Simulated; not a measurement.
## Polymorphs of HfTe3

Level of theory: DFT PBE, scalar-relativistic, plane waves, PAW. All cells share a 420 eV cutoff and Γ-centred k meshes spaced at most about 0.3 Å⁻¹ (about 0.25 or finer for metals, 2π included). No spin polarisation.

Energies over the elements count from the elements' standard structures at the same level, with no fitted energy shifts.

All energies are static (0 K, no zero-point motion). Only the structures computed here compete, so a lower one can exist. The k mesh leaves some 4 meV/atom of noise in the energy of each metallic cell. Weakly bound directions are ill-defined at this level, which has no dispersion term (P2_1/m, P4mm), and this can change margins and order among such cells. Spin–orbit coupling, which can matter for Hf and Te, is left out. The reference form of Te is held partly by dispersion forces, which this level lacks.

Invented guesses and database cells were relaxed alike, and ends that match in structure were merged. ΔE counts from the first row. Coordination counts Te atoms around Hf (those within 1.25 times the shortest such distance or 1.15 times the sum of covalent radii, 1.27 where that leaves under three; a plus sign parts nearer from farther groups). The ends were matched against large subsets of the Crystallography Open Database and the Materials Project, so a missing match doesn't prove that a structure is unreported.

| # | reached from | type and space group | atoms | Å³/atom | coordination | ΔE (meV/atom) | gap on mesh (eV) | in databases |
| --- | --- | --- | --- | --- | --- | --- | --- | --- |
| 1 | a Materials Project cell | P2_1/m (No. 11) | 8 | 30.8 | Hf 8 | 0 | 0.00 | Materials Project |
| 2 | Na3As type (P6_3/mmc) | anti-Na3As, P6_3/mmc (No. 194) | 8 | 27.2 | Hf 11 | 382 | 0.00 | no match |
| 3 | random cell | P4mm (No. 99) | 4 | 47.4 | Hf 5 | 480 | 0.00 | no match |
| 4 | BiF3 (D0_3) type (Fm-3m) | BiF3 (D0_3), Fm-3m (No. 225) | 4 | 25.5 | Hf 8+6 | 634 | 0.00 | no match |
| 5 | random cell | Im-3m (No. 229) | 4 | 28.8 | Hf 6 | 724 | 0.00 | no match |
| 6 | random cell | Fmmm (No. 69) | 4 | 28.6 | Hf 6 | 725 | 0.00 | no match |
| 7 | Cu3Au (L1_2) type (Pm-3m) | Cu3Au (L1_2), Pm-3m (No. 221) | 4 | 26.6 | Hf 12 | 953 | 0.00 | no match |

The lowest: Space group P2_1/m (No. 11), monoclinic, a = 5.954 Å, b = 3.914 Å, c = 10.594 Å, β = 93.8°. Hf is surrounded by 6 Te at 2.95–2.96 Å and 2 Te at 3.20 Å; Te on its first site has 1 Te at 2.89 Å, 2 Hf at 2.95 Å and 1 Te at 3.06 Å; Te on its second site has 2 Hf at 2.96 Å and 2 Hf at 3.20 Å; Te on its third site has 1 Te at 2.89 Å, 2 Hf at 2.95 Å and 1 Te at 3.06 Å. Its energy over the elements is −0.62 eV/atom. Whether it is stable depends on the other phases of the system, which aren't compared here. Materials Project cells can be hypothetical, and an observed structure of this formula, if there is one, may be missing.

```cif
data_structure
_symmetry_space_group_name_H-M 'P2_1/m'
_symmetry_Int_Tables_number 11
_cell_length_a 5.9536
_cell_length_b 3.9145
_cell_length_c 10.5941
_cell_angle_alpha 90.000
_cell_angle_beta 93.754
_cell_angle_gamma 90.000
_cell_volume 246.37
loop_
_atom_site_label
_atom_site_type_symbol
_atom_site_symmetry_multiplicity
_atom_site_Wyckoff_symbol
_atom_site_fract_x
_atom_site_fract_y
_atom_site_fract_z
_atom_site_occupancy
Hf1 Hf 2 e 0.26899 0.75000 0.16101 1
Te1 Te 2 e 0.46966 0.75000 0.68131 1
Te2 Te 2 e 0.75604 0.75000 0.04948 1
Te3 Te 2 e 0.95485 0.75000 0.68059 1
```

The second: Space group P6_3/mmc (No. 194), hexagonal, a = 5.153 Å, c = 9.480 Å. Hf has 3 Te at 2.97 Å, 2 Te at 3.15 Å and 6 Te at 3.37 Å; around Te on a site of symmetry -6m2 lie 3 Hf at 2.97 Å and 6 Te at 3.37 Å; Te on a site of symmetry 3m has 1 Hf at 3.15 Å, 1 Te at 3.17 Å, 6 Te at 3.36–3.37 Å and 3 Hf at 3.37 Å. Counting Te atoms around Hf, the first has Hf 8 and the second has Hf 11. The first holds Te–Te pairs (shortest 2.89 Å); in the second the shortest Te–Te distance is 3.17 Å, near bonding range too. Cells relaxed within their symmetry can be saddle points. Some structure types and database cells were kept out of the candidates from the start, so a known form may be missing.
